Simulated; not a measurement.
# Al5C3N: field gradients as cell or settings change, part 3 of 3

More tests of how the quadrupolar parameters of Al5C3N respond to changes of cell, atoms or settings. The cell is a COD entry. Its positions were relaxed in an earlier run. Planned: a check of shift with n_extra_bands; a check of ecutwfc with grid with shift; a check of preconditioner with method with width; equal xy, yz and zx shear strains of -1 %, ions relaxed.

DFT, PBE, plane-wave PAW, default files, scalar-relativistic, as far as a step names no other. Earlier steps stand in the parts before.

**5. Equal xy, yz and zx shear strains of -1 %, ions relaxed**

File input.yaml:

```yaml
crystal:
  lattice:
    - [3.281, -0.016405, -0.016405]
    - [-1.6547071467, 2.8496318498, -0.0060046468]
    - [-0.10835, -0.10835, 21.67]
  atoms:
    - { symbol: Al, position: [0.0, 0.0, 0.1590689409] }
    - { symbol: Al, position: [0.0, 0.0, 0.6590689409] }
    - { symbol: Al, position: [0.3333333333, 0.6666666667, 0.2625650258] }
    - { symbol: Al, position: [0.6666666667, 0.3333333333, 0.7625650258] }
    - { symbol: Al, position: [0.3333333333, 0.6666666667, 0.044610183] }
    - { symbol: Al, position: [0.6666666667, 0.3333333333, 0.544610183] }
    - { symbol: Al, position: [0.0, 0.0, 0.3475842054] }
    - { symbol: Al, position: [0.0, 0.0, 0.8475842054] }
    - { symbol: Al, position: [0.3333333333, 0.6666666667, 0.4528345362] }
    - { symbol: Al, position: [0.6666666667, 0.3333333333, 0.9528345362] }
    - { symbol: C, position: [0.0, 0.0, 0.0019893314] }
    - { symbol: C, position: [0.0, 0.0, 0.5019893314] }
    - { symbol: C, position: [0.0, 0.0, 0.2488912845] }
    - { symbol: C, position: [0.0, 0.0, 0.7488912845] }
    - { symbol: C, position: [0.3333333333, 0.6666666667, 0.365730078] }
    - { symbol: C, position: [0.6666666667, 0.3333333333, 0.865730078] }
    - { symbol: "N", position: [0.3333333333, 0.6666666667, 0.1297264148] }
    - { symbol: "N", position: [0.6666666667, 0.3333333333, 0.6297264148] }
kpoints:
  mp_grid: { grid: [10, 10, 2] }
scf:
  occupations: { method: fermi_dirac, width: 0.02 }
hamiltonian:
  xc: pbe
  pseudopotentials: { kind: paw }
output:
  forces: true
  stress: true
  populations: true
  efg:
    quadrupole_moments_barn: { Al: 0.1466, "N": 0.02044 }
    contact_densities: true
  write_density: true
  write_potential: true
  elf: true
  volumetric_format: npy
relax:
  f_tol: 0.02
  max_steps: 60
```

Command:

```
$ dft run input.yaml --threads 1 --pin off --max-ram 3072MiB --backend cpu --events-out ev --progress --plain --runs-dir out
```

Standard output:

```text
Warning: output.stress: scf.convergence.dr2_threshold = 1e-7 eV (the SCF's general default) is looser than the 1.8e-9 eV advised for a printed stress (1e-10 eV for each atom of the cell: 18). What an SCF threshold leaves in a stress goes as its square root, and in the free energy as the threshold itself, and one threshold admits the most on a small cell: of the crystals measured, under no hybrid functional and no lock of the moments, on runs that ended without the residual-converged pass, on stresses that held no estimate of that error, the worst erred by over 100 MPa in a component at 1e-7 eV an atom and by under 5 at 1e-10. Every solve of this run answers to scf.convergence.dr2_threshold, and the tensor of one is reported: a single SCF on the reported geometry and on this run's grids (its basis.xc_grid and basis.ecutrho_ratio typed), with scf.convergence.dr2_threshold at 1.8e-9 eV or tighter, prints it and tightens no other solve. Else set scf.convergence.dr2_threshold to 1.8e-9 eV or tighter. The threshold is an SCF's pass mark: one that does not reach it within its budget of iterations ends unconverged, or closes short of it on a stop that the run arms, and scf.convergence.dr2_threshold's page says what that costs each kind of run
Warning: RAYON_NUM_THREADS=1 ignored (pool sized by the plan → 1); use --threads N
Engine: dft, x86_64-unknown-linux-gnu
Pseudopotentials: kind: paw
Pseudopotential: Al, paw, valence charge 3, recommended cutoff 420 eV (normal), Al.paw
Pseudopotential: C, paw, valence charge 4, recommended cutoff 420 eV (normal), C.paw
Pseudopotential: N, paw, valence charge 5, recommended cutoff 420 eV (normal), N.paw
Functional definition: PBE
  parameter kappa = 0.804
  parameter beta = 0.06672455060314922
  exchange = pbe_x(kappa = kappa, mu = beta*pi^2/3)
  correlation = pbe_c(beta = beta)
Crystal: 18 atoms, lattice volume = 202.008 Å³
Basis set: ecut = 420 eV, 4017 PW (Γ), exchange–correlation on 48×48×300 points (8 copies of the dense FFT grid, shifted against one another)
Bands: 50, of which v1, the nominal top of the filled ones, is band 32 counted from 1 (31 counted from 0)
Symmetry: 1 space group operations
Space group: P1 (ITA 1), of the structure as read, at distance tolerance 5.9e-5 Å
k-points: 104 of 200 (time reversal used)
Non-local potential: Al, projectors of the file, l = 0: 2, l = 1: 2, l = 2: 1
Non-local potential: C, projectors of the file, l = 0: 2, l = 1: 2, l = 2: 1
Non-local potential: N, projectors of the file, l = 0: 2, l = 1: 2, l = 2: 1
PAW form: soft (Blöchl's): semilocal exchange-correlation on the pseudo side does not see the compensation charge
PAW one-centre angular grid: Al, 110 points (default); XC on 64 Gauss nodes
PAW one-centre angular grid: C, 110 points (default); XC on 64 Gauss nodes
PAW one-centre angular grid: N, 110 points (default); XC on 64 Gauss nodes
Initial density: superposition of atomic densities (neutral atoms: chi_scale 0, normalization atom), corrected by the library's trained network
Initial wavefunctions: pseudopotential atomic-orbital guess
Functional: x = pbe(κ = 0.804, μ = 0.2195149727645171), c = pbe(β = 0.06672455060314922)
SCF iter   1: F=—  HF=-7654.491763 eV  |F-HF|=—  |Δ(HF+E_count)|=         —  Δρ=2.38e-3  dr2=1.81e-2  ethr=1.77e-3  ⟨swp⟩=6.2  Hψ=24965  notcnv=0  defer=528
preconditioner: auto → Resta (q_TF=auto, 2.253 Å⁻¹)  ε∞=4.6  [insulator: Δε(μ)=0.762 eV  Ē_g=10.946 eV  σ=0.020 eV  W_gap=1.00  n_scr=32 (ndim 8)  ℏωp=20.9 eV  f_vac=0.000  D(μ)=0.00/eV (n_scr^D=0)  ε∞_Penn≈4.6]
SCF iter   2: F=—  HF=-7654.489554 eV  |F-HF|=—  |Δ(HF+E_count)|=   2.21e-3  Δρ=1.32e-3  dr2=5.33e-3  ethr=2.82e-5  ⟨swp⟩=2.1  Hψ=7165  notcnv=0  defer=1226
SCF iter   3: F=—  HF=-7654.489111 eV  |F-HF|=—  |Δ(HF+E_count)|=   4.43e-4  Δρ=2.50e-4  dr2=2.45e-4  ethr=8.32e-6  ⟨swp⟩=2.4  Hψ=6715  notcnv=0  defer=1226
SCF iter   4: F=—  HF=-7654.489077 eV  |F-HF|=—  |Δ(HF+E_count)|=   3.34e-5  Δρ=6.67e-5  dr2=2.19e-5  ethr=3.83e-7  ⟨swp⟩=2.4  Hψ=6548  notcnv=0  defer=1226
iter 5 did not close the SCF: its close was put off for the readings that it lacked (scf_convergence_deferred on its scf_iter line)
SCF iter   5: F=-7654.489073 eV  HF=-7654.489074 eV  |F-HF|=4.37e-7  |Δ(HF+E_count)|=   3.33e-6  Δρ=1.51e-5  dr2=8.11e-7  ethr=3.42e-8  ⟨swp⟩=2.0  Hψ=6251  notcnv=0  defer=1226
SCF iter   6: F=-7654.489074 eV  HF=-7654.489074 eV  |F-HF|=1.42e-8  |Δ(HF+E_count)|=   1.01e-7  Δρ=2.86e-6  dr2=3.08e-8  ethr=1.27e-9  ⟨swp⟩=6.0  Hψ=27772  notcnv=0
SCF 1 converged in 6 iterations: F = -7654.489074 eV  dr2 = 3.08e-8
relax step   1: F+E_penalty+E_count = -7654.48907368 eV  Δ(F+E_penalty+E_count) = +0.000e0 eV  max|allowed force component| = 2.222e-1 eV/Å  Δτ_max = 0.0000 Å  (6 SCF iters, dr2 threshold 1.00e-5 eV, accepted)
[... 13 lines left out ...]
relax step   2: F+E_penalty+E_count = -7654.49334795 eV  Δ(F+E_penalty+E_count) = -4.274e-3 eV  max|allowed force component| = 1.323e-1 eV/Å  Δτ_max = 0.0102 Å  (6 SCF iters, dr2 threshold 3.08e-6 eV, accepted)
[... 10 lines left out ...]
relax step   3: F+E_penalty+E_count = -7654.49516649 eV  Δ(F+E_penalty+E_count) = -1.819e-3 eV  max|allowed force component| = 7.180e-3 eV/Å  Δτ_max = 0.0087 Å  (6 SCF iters, dr2 threshold 1.09e-6 eV, accepted)
[... 13 lines left out ...]
relax step   4: F+E_penalty+E_count = -7654.49516649 eV  Δ(F+E_penalty+E_count) = -8.549e-11 eV  max|allowed force component| = 7.182e-3 eV/Å  Δτ_max = 0.0000 Å  (6 SCF iters, accepted)
NSCF: frozen V_eff on 104 k-points
the band table was solved once a step of the walk had ended and its energy, with any forces and stress, was formed, with the checks that follow a solve (29972 applications of the Hamiltonian). They found nothing against the state; the energy, forces and stress were not computed again (output.eigenvalues in the input reference)
SCF converged after 6 iterations
Free energy (F): -7654.495166 eV
Harris-Foulkes:  -7654.495166 eV  (|F-HF|=3.27e-11)
Internal energy: -7654.495166 eV  (E = F + TS)
E sigma→0 (E₀):  -7654.495166 eV
Fermi energy:    9.015662 eV
--- Per-component energies (eV) ---
  E_band       = 171.903090
  E_kinetic    = 1062.954823
  E_local      = -1123.237682  (includes V_loc(G=0)·N_el)
  E_nonlocal   = 352.273143
  E_hartree    = 407.572628
  E_xc         = -821.220669
  E_vxc        = -819.784963  (∫ρ·V_xc dr)
  E_paw        = -5524.890904  (= ΣΔE_a)
  E_vpaw       = -115.447668  (= ΣTr[D̂ρ^β])
  E_aug_tail   = 0.000217  (compensation charges beyond the density's cutoff)
  E_ewald      = -2007.946722
  E_smearing   = -0.000000  (= −TS)
  E_closure    = 0.000000  (closes the sum)
  Σ components = -7654.495166   (vs F -7654.495166, Δ=0.00e0)
--- Forces (eV/Å), atoms counted from 1 ---
  atom   1  Al     0.00412136     0.00150173     0.00105818
  atom   2  Al    -0.00093438     0.00171434     0.00053323
  atom   3  Al    -0.00203786    -0.00071608    -0.00283306
  atom   4  Al     0.00038317    -0.00091722    -0.00292796
  atom   5  Al    -0.00069089    -0.00117221    -0.00142378
  atom   6  Al    -0.00153496    -0.00097524    -0.00253973
  atom   7  Al     0.00122629     0.00059882    -0.00015786
  atom   8  Al     0.00014655     0.00073863     0.00087863
  atom   9  Al    -0.00037503     0.00061803    -0.00081809
  atom  10  Al     0.00169130     0.00065915    -0.00259910
  atom  11  C     -0.00181064    -0.00064133    -0.00237312
  atom  12  C      0.00055460    -0.00061106    -0.00242797
  atom  13  C     -0.00027697    -0.00040323    -0.00139466
  atom  14  C     -0.00069411    -0.00060841    -0.00258384
  atom  15  C      0.00103613     0.00012556     0.00622494
  atom  16  C     -0.00040124     0.00052518     0.00718133
  atom  17  N     -0.00163428    -0.00018373     0.00216861
  atom  18  N      0.00122994    -0.00025391     0.00402278
  max |Σ_I F_I| component: 1.15e-5 eV/Å
--- Stress (GPa, compression-positive) ---
        4.344529       1.083707       1.004562
        1.083712       4.360181       1.004490
        1.004560       1.004490       3.946078
  P = ⅓ Tr σ = 4.2169 GPa (42.169 kbar)
--- PAW observables at the nuclei: V_zz in 10²¹ V/m², potentials from the cell's mean, atoms counted from 1 ---
  atom   1  Al V_zz =    -2.177596   η = 0.0784   by run symmetry: allowed   C_q = -7.7191 MHz
            electrostatic potential = -1230.230018 V   contact ρ = 10081.725727 e/Å³
  atom   2  Al V_zz =    -2.178557   η = 0.0706   by run symmetry: allowed   C_q = -7.7225 MHz
            electrostatic potential = -1230.229454 V   contact ρ = 10081.724767 e/Å³
  atom   3  Al V_zz =    +6.408915   η = 0.0238   by run symmetry: allowed   C_q = +22.7181 MHz
            electrostatic potential = -1232.407393 V   contact ρ = 10083.251957 e/Å³
  atom   4  Al V_zz =    +6.410030   η = 0.0148   by run symmetry: allowed   C_q = +22.7221 MHz
            electrostatic potential = -1232.407568 V   contact ρ = 10083.252857 e/Å³
  atom   5  Al V_zz =    -3.334048   η = 0.0322   by run symmetry: allowed   C_q = -11.8184 MHz
            electrostatic potential = -1229.747411 V   contact ρ = 10082.175613 e/Å³
  atom   6  Al V_zz =    -3.332114   η = 0.0741   by run symmetry: allowed   C_q = -11.8116 MHz
            electrostatic potential = -1229.748188 V   contact ρ = 10082.176024 e/Å³
  atom   7  Al V_zz =    +4.183919   η = 0.0352   by run symmetry: allowed   C_q = +14.8310 MHz
            electrostatic potential = -1232.309240 V   contact ρ = 10082.723323 e/Å³
  atom   8  Al V_zz =    +4.183280   η = 0.0205   by run symmetry: allowed   C_q = +14.8288 MHz
            electrostatic potential = -1232.310230 V   contact ρ = 10082.724315 e/Å³
  atom   9  Al V_zz =    -4.652776   η = 0.0715   by run symmetry: allowed   C_q = -16.4930 MHz
            electrostatic potential = -1229.910439 V   contact ρ = 10083.026897 e/Å³
  atom  10  Al V_zz =    -4.649536   η = 0.0377   by run symmetry: allowed   C_q = -16.4815 MHz
            electrostatic potential = -1229.909585 V   contact ρ = 10083.024814 e/Å³
  atom  11  C  V_zz =    -0.437030   η = 0.4231   by run symmetry: allowed
            electrostatic potential = -416.076287 V   contact ρ = 867.436543 e/Å³
  atom  12  C  V_zz =    -0.451135   η = 0.5332   by run symmetry: allowed
            electrostatic potential = -416.077234 V   contact ρ = 867.437699 e/Å³
  atom  13  C  V_zz =    +1.265890   η = 0.1122   by run symmetry: allowed
            electrostatic potential = -418.829408 V   contact ρ = 867.095398 e/Å³
  atom  14  C  V_zz =    +1.265867   η = 0.0849   by run symmetry: allowed
            electrostatic potential = -418.829307 V   contact ρ = 867.095594 e/Å³
  atom  15  C  V_zz =    +1.457766   η = 0.1269   by run symmetry: allowed
            electrostatic potential = -418.568415 V   contact ρ = 867.361445 e/Å³
  atom  16  C  V_zz =    +1.458259   η = 0.0669   by run symmetry: allowed
            electrostatic potential = -418.568671 V   contact ρ = 867.361579 e/Å³
  atom  17  N  V_zz =    -0.913533   η = 0.1624   by run symmetry: allowed   C_q = -0.4515 MHz
            electrostatic potential = -515.732921 V   contact ρ = 1413.583183 e/Å³
  atom  18  N  V_zz =    -0.916047   η = 0.2173   by run symmetry: allowed   C_q = -0.4527 MHz
            electrostatic potential = -515.733097 V   contact ρ = 1413.582330 e/Å³
--- Band table (eV; the first three rows and the last of 104) ---
  k-point 0: bands = ["-7.4061", "-7.4037", "-5.4612", "-5.4064", "-4.4878", "-4.3542", "-2.7749", "-2.6122", "0.9564", "1.8892", "1.9680", "3.9063", "3.9898", "5.7919", "5.8107", "5.8272", "5.8755", "5.8941", "6.6978", "6.8298", "6.8544", "6.8901", "6.9151", "7.6693", "7.8631", "7.8818", "7.9702", "7.9866", "8.5502", "8.5566", "8.6408", "8.6466", "10.5990", "11.0797", "11.7866", "11.8134", "13.2957", "13.6402", "13.9462", "13.9697", "14.1114", "14.1322", "14.4470", "14.5476", "15.3204", "15.6215", "15.7124", "15.8753", "16.4066", "16.5645"]
[... 3 lines left out ...]
--- Relaxed structure (4 steps of the walk, 4 accepted, 0 SCFs on fresh bases) ---
  F+E_penalty+E_count = -7654.49516649 eV   max|allowed force component| = 7.182e-3 eV/Å
  atoms:
    - { symbol: Al, position: [-0.00059847704829925, -0.0010104220549601332, 0.15907049622666097] }
    - { symbol: Al, position: [-0.002046127765572253, -0.0009256983258945153, 0.6590717867918076] }
    - { symbol: Al, position: [0.3307295698744887, 0.6653747213002621, 0.2626101176334003] }
    - { symbol: Al, position: [0.6659248489978329, 0.3321767087942731, 0.762616192541396] }
    - { symbol: Al, position: [0.33570318885981404, 0.6676776481666407, 0.044587907974716984] }
    - { symbol: Al, position: [0.6672177834227404, 0.3344559125880431, 0.5445938207144215] }
    - { symbol: Al, position: [0.00549503943769932, 0.0025449304988503767, 0.3475811895189872] }
    - { symbol: Al, position: [0.0015174243118098937, 0.002588967055429558, 0.8475794581301085] }
    - { symbol: Al, position: [0.3333420082181394, 0.6655286527727856, 0.45283595980540875] }
    - { symbol: Al, position: [0.6637505518964578, 0.33234561066823054, 0.9528445514929826] }
    - { symbol: C, position: [0.00011726070374492868, -0.0004614727213915416, 0.0019850525867316604] }
    - { symbol: C, position: [-0.0012771775130456069, -0.0003866872761283391, 0.5019900044531258] }
    - { symbol: C, position: [-0.000974812257468009, -0.0020089942380680566, 0.2488985019288293] }
    - { symbol: C, position: [-0.004423363333479043, -0.0019419484632570046, 0.7488992530666203] }
    - { symbol: C, position: [0.33771571683006435, 0.670301378866908, 0.3657237405609464] }
    - { symbol: C, position: [0.6723637384801585, 0.33707774545602864, 0.8657363907334666] }
    - { symbol: N, position: [0.330342905485272, 0.6649169461500615, 0.12968349033802107] }
    - { symbol: N, position: [0.6650999213996417, 0.3317460007621862, 0.6296920855023682] }
--- Löwdin populations: 18 sites ---
  site symbol       q [e]
     0     Al      1.9567
     1     Al      1.9567
     2     Al      2.0205
     3     Al      2.0206
     4     Al      2.0769
     5     Al      2.0768
     6     Al      2.0401
     7     Al      2.0403
     8     Al      2.1066
     9     Al      2.1067
    10      C      5.0936
    11      C      5.0938
    12      C      5.2348
    13      C      5.2348
    14      C      5.2059
    15      C      5.2057
    16      N      5.9802
    17      N      5.9803
  spilling = 0.008892 (of n_electrons = 64.000000)
```

Run time: 4.2 min. Hardware: 1 thread of Intel Xeon Platinum 8488C (Sapphire Rapids), shared host; peak memory 1.2 GiB.

The steps of the relaxation:

```
step  energy change (eV)  largest force component (eV/Å)
   1              0.0000                           0.222
   2             -0.0043                           0.132
   3             -0.0061                           0.007
   4             -0.0061                           0.007
```

Atom 16 (C) moved farthest, 0.016 Å; the mean move was 0.007 Å.

At the end: gap on the mesh 0.71 eV, largest force 0.007 eV/Å, pressure 4.2 GPa.

Against step 1 (V_zz in 10²¹ V/m²; 12 of 18 rows, with the four largest changes of size):

```
site  atoms  V_zz, PBE relaxed  V_zz, changed cell  η, PBE relaxed  η, changed cell
 Al1      1              -2.17               -2.18            0.00             0.08
 Al1      2              -2.17               -2.18            0.00             0.07
 Al3      3               6.43                6.41            0.00             0.02
 Al3      4               6.43                6.41            0.00             0.01
 Al5      5              -3.33               -3.33            0.00             0.03
 Al5      6              -3.33               -3.33            0.00             0.07
 Al7      7               4.19                4.18            0.00             0.04
 Al7      8               4.19                4.18            0.00             0.02
 Al9      9              -4.66               -4.65            0.00             0.07
 C11     12              -0.43               -0.45            0.00             0.53
   N     17              -0.88               -0.91            0.00             0.16
   N     18              -0.88               -0.92            0.00             0.22
```

The sizes of the gradients above 0.15 moved by 0.2 % in the median, 6 % at the site that moves most (small gradients counted from 0.15; C11, -0.43 to -0.45).

Density in a lattice plane of the grid's cell (edges 3.28 and 21.67 Å, at 0.332 of the third edge), which holds Al and C and N.

Ten even steps from ' ' (0.04 e/Å³) to '@' (2.50 e/Å³):
```
            
      ::--::
..  ..==**==
            
......      
            
..  ..==@@==
      --**::
            
......      
            
  ..        
..::..      
            
..::..      
            
......      
            
            
..::..      
```
Columns run along the first of these edges and rows up along the second, over one cell in 6 and 20 even steps from the bottom left corner. Atoms in the plane (fractional): Al at (0.67, 0.76), Al at (0.67, 0.54), Al at (0.66, 0.95), C at (0.67, 0.87), N at (0.67, 0.63).

ELF in the same plane.

Values, 12 rows by 6 columns:
```
0.38 0.12 0.38 0.75 0.77 0.76
0.57 0.14 0.55 0.78 0.76 0.78
0.76 0.72 0.76 0.19 0.05 0.23
0.38 0.11 0.38 0.67 0.74 0.67
0.23 0.08 0.23 0.68 0.80 0.67
0.68 0.76 0.69 0.40 0.15 0.41
0.36 0.51 0.37 0.12 0.05 0.11
0.56 0.70 0.55 0.18 0.05 0.17
0.76 0.88 0.76 0.25 0.06 0.26
0.37 0.53 0.38 0.12 0.04 0.12
0.23 0.33 0.22 0.07 0.03 0.07
0.69 0.78 0.69 0.39 0.18 0.40
```
Columns run along the first of these edges and rows up along the second, over one cell in 6 and 12 even steps from the bottom left corner. Atoms in the plane (fractional): Al at (0.67, 0.76), Al at (0.67, 0.54), Al at (0.66, 0.95), C at (0.67, 0.87), N at (0.67, 0.63).

Both are smooth fields of the valence electrons: close to the nuclei they are not physical.

Maxima of ELF outside the ion cores: 0.90 on the C–Al line, 0.9 Å from C; 0.88 on the N–Al line, 0.8 Å from N; 0.83 in the shell around C, 0.8 Å from C.

**6. Spectra that follow from step 5**

These are for the changed cell of step 5 (equal xy, yz and zx shear strains of -1 %, ions relaxed; gap on the mesh 0.71 eV, largest force 0.007 eV/Å, pressure 4.2 GPa).

²⁷Al (I = 5/2, Q = 146.6 mb) in zero field: pure quadrupole lines, for atoms at rest; the first 18 of 20. Strengths are squared matrix elements for a powder, against the strongest line of the same site.

```
site  count  line (MHz)  strength
 Al1      1        1.17      1.00
 Al1      1        2.31      0.63
 Al2      1        1.16      1.00
 Al2      1        2.31      0.63
 Al3      1        3.41      1.00
 Al3      1        6.81      0.63
 Al4      1        3.41      1.00
 Al4      1        6.82      0.63
 Al5      1        1.77      1.00
 Al5      1        3.54      0.63
 Al6      1        1.78      1.00
 Al6      1        3.54      0.63
 Al7      1        2.23      1.00
 Al7      1        4.45      0.63
 Al8      1        2.23      1.00
 Al8      1        4.45      0.63
 Al9      1        2.49      1.00
 Al9      1        4.94      0.63
```

**7. Summary of results**

What follows sums up all 3 parts.

| quantity | value |
| --- | --- |
| state (step 1) | gap on the mesh 0.80 eV, largest force 0.009 eV/Å, pressure 4.2 GPa |
| V_zz by site, step 1 (10²¹ V/m²) | Al3 6.43, C15 1.46, N -0.88 (the largest of each element) |
| largest C_Q in size, step 1 | 22.8 MHz, ²⁷Al at Al3 |
| step 4 (scf.mixing.preconditioner = none, scf.occupations.method = methfessel_paxton, scf.occupations.width = 0.025) against step 1 | less than 0.1 % at any site |
| step 5 (equal xy, yz and zx shear strains of -1 %, ions relaxed) against step 1 | 0.2 % in the median, 6 % at the site that moves most (small gradients counted from 0.15; C11, -0.43 to -0.45) |

In words: The largest gradient sits at Al3 (4 C at 1.92–2.24 Å; also 1 N at 2.88 Å). With so small a gap the gradients can converge slowly in k; no denser mesh was tried here. Against step 1, step 5 (equal xy, yz and zx shear strains of -1 %, ions relaxed) moves the gradients by up to 6 % at the worst site (0.2 % in the median). For step 5: the highest ²⁷Al quadrupole line lies at 6.82 MHz, for nuclei at rest; thermal motion mostly lowers such lines a little. With a gap of 0.8 eV on this mesh, small gradients can still move by 0.1 × 10²¹ V/m² or more as the k-mesh gets denser.

These are semilocal Kohn-Sham gaps, which aren't the measured quantity. Such gaps usually fall short of the measured ones.
